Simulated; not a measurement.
ZrO2 (Pnma) from a database structure, relaxed with r2SCAN: the symmetry is Pnma (No. 62, orthorhombic); conventional cell a = 7.676 Å, b = 3.446 Å, c = 5.418 Å, 11.94 Å³ an atom. Zr has 7 O at 2.07–2.25 Å; O has 4 Zr at 2.15–2.25 Å; O has 3 Zr at 2.07–2.12 Å. The primitive cell holds 12 atoms in 143.32 Å³. No spin polarisation and no zero-point or thermal motion.

Computed values: HSE06 (2×4×4) gives a least gap of 5.80 eV and a least direct gap of 5.95 eV. PBEsol's static dielectric constant, on its own cell and averaged over directions, is 17.5.

Task: What is the density?

Result: The cell holds 4 Zr, 8 O: M = 4×91.224 + 8×15.999 = 492.89 u in V = 143.32 Å³. ρ = 1.66054 × M/V = 1.66054 × 492.89/143.32 = 5.711 g/cm³, for the static r2SCAN lattice.

Task: At what wavelength does absorption set in by HSE06, excitons left aside?

Result: λ = 1239.84 eV nm/E: 214 nm for the least gap, where it needs phonons and is weak, and 208 nm for direct transitions. That lies in the ultraviolet, so by this gap the crystal is transparent to visible light.

Task: As a gate dielectric 3 nm thick, what equivalent oxide thickness and capacitance would it have, with 3.9 for amorphous SiO₂?

Result: EOT = t × 3.9/κ = 3 × 3.9/17.5 = 0.67 nm; C/A = ε₀κ/t = 8.854 × 17.5/3 = 51.6 fF/µm². This takes the ideal crystal's mean κ, without interface layers; the tensor is anisotropic (14.8, 16.2, 21.4), so an oriented film differs.

Spin-orbit coupling is left out.

The meshes of the hybrids are coarse, so their gaps aren't converged to the digits shown.

For a response run the program warns that the ground state's bands aren't all converged, so ε∞ carries an extra error.

Wall time of the runs: PBE band structure (12 atoms), 6.7 s; r2SCAN relaxation (12 atoms), 23 s; PBEsol relaxation (12 atoms), 24 s; PBEsol phonon run, 38 s; PBE relaxation (12 atoms), 39 s; HSE06 single point (12 atoms), 54 s. They ran on one NVIDIA H100 GPU, with 2 threads of AMD EPYC 7R13 (Zen 3). Each time covers all that its run computed. The hosts were shared, so the times are rough. The program was a development build.
